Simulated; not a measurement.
AlGa3N4: other elements on the same sites

The calculation used DFT r2SCAN, scalar-relativistic, plane waves, PAW. Settings: 500 eV cutoff, 6×8×4 k-mesh, Gaussian smearing of 0.02 eV, no spin polarisation.

Reference structure (relaxed):

```cif
data_structure
_symmetry_space_group_name_H-M 'P 1'
_symmetry_Int_Tables_number 1
_cell_length_a 5.1389
_cell_length_b 3.1634
_cell_length_c 5.4770
_cell_angle_alpha 90.000
_cell_angle_beta 90.038
_cell_angle_gamma 90.000
_cell_volume 89.04
loop_
_atom_site_label
_atom_site_type_symbol
_atom_site_fract_x
_atom_site_fract_y
_atom_site_fract_z
_atom_site_occupancy
Al1 Al 0.00058 0.50000 0.66730 1
Ga1 Ga 0.49917 0.50000 0.33506 1
Ga2 Ga 0.49925 0.00000 0.83146 1
Ga3 Ga 0.99986 0.00000 0.16619 1
N1 N 0.11941 0.50000 0.34060 1
N2 N 0.11733 0.00000 0.82593 1
N3 N 0.62024 0.00000 0.16619 1
N4 N 0.63175 0.50000 0.66727 1
```

Each substitution replaces an element on all its sites; cell and atoms are then relaxed within the symmetry of the start. The crystals needn't be the stable forms of their compositions. Lengths are those of the primitive cell. Mesh and smearing follow each crystal's size and gap, and collinear spin was kept, from parallel moments, in AlCr3N4 alone; the others ran without spin polarisation.

With moments and this functional the run may sit in a state above the lowest one.

Task: Give the relaxed structure after Ga→Cr.

Result:
```cif
data_structure
_symmetry_space_group_name_H-M 'P 1'
_symmetry_Int_Tables_number 1
_cell_length_a 5.0040
_cell_length_b 3.1474
_cell_length_c 5.6587
_cell_angle_alpha 90.000
_cell_angle_beta 90.488
_cell_angle_gamma 90.000
_cell_volume 89.12
loop_
_atom_site_label
_atom_site_type_symbol
_atom_site_fract_x
_atom_site_fract_y
_atom_site_fract_z
_atom_site_occupancy
Al1 Al 0.00444 0.50000 0.66629 1
Cr1 Cr 0.50101 0.50000 0.33570 1
Cr2 Cr 0.50783 0.00000 0.83691 1
Cr3 Cr 0.00622 0.00000 0.16247 1
N1 N 0.11291 0.50000 0.34908 1
N2 N 0.11518 0.00000 0.81922 1
N3 N 0.61776 0.00000 0.16495 1
N4 N 0.62224 0.50000 0.66537 1
```
It takes space group Pm (No. 6, monoclinic). Conventional cell: a = 5.004 Å, b = 3.147 Å, c = 5.659 Å, α = 90.00°, β = 90.49°, γ = 90.00°. Al (site symmetry m) is surrounded by 4 N at 1.88 to 1.91 Å. Around Cr (site symmetry m) lie 4 N at 1.94 to 1.96 Å. Cr (site symmetry m) has 4 N at 1.93 to 1.97 Å as nearest neighbours. Around Cr (site symmetry m) lie 4 N at 1.94 to 2.02 Å. N (site symmetry m) is surrounded by 1 Al at 1.88 Å and 3 Cr at 1.94 to 1.97 Å. N (site symmetry m) has 2 Al at 1.88 Å and 2 Cr at 1.97 to 2.02 Å as nearest neighbours. N (site symmetry m) has 4 Cr at 1.93 to 1.94 Å as nearest neighbours. N (site symmetry m) is surrounded by 1 Al at 1.91 Å and 3 Cr at 1.94 to 1.96 Å.

Of two of the runs behind this (r2SCAN cell relaxation; inputs of 8 atoms), the shorter took 2.4 min of wall time and the longer 32 min, on 2 threads of Arm Neoverse V1. Launch command: `dft run input.yaml --threads 2 --pin off --max-ram 5120MiB --backend cpu --events-out ev --progress --plain --runs-dir out`. The hosts were shared with other jobs. The program was a development build.
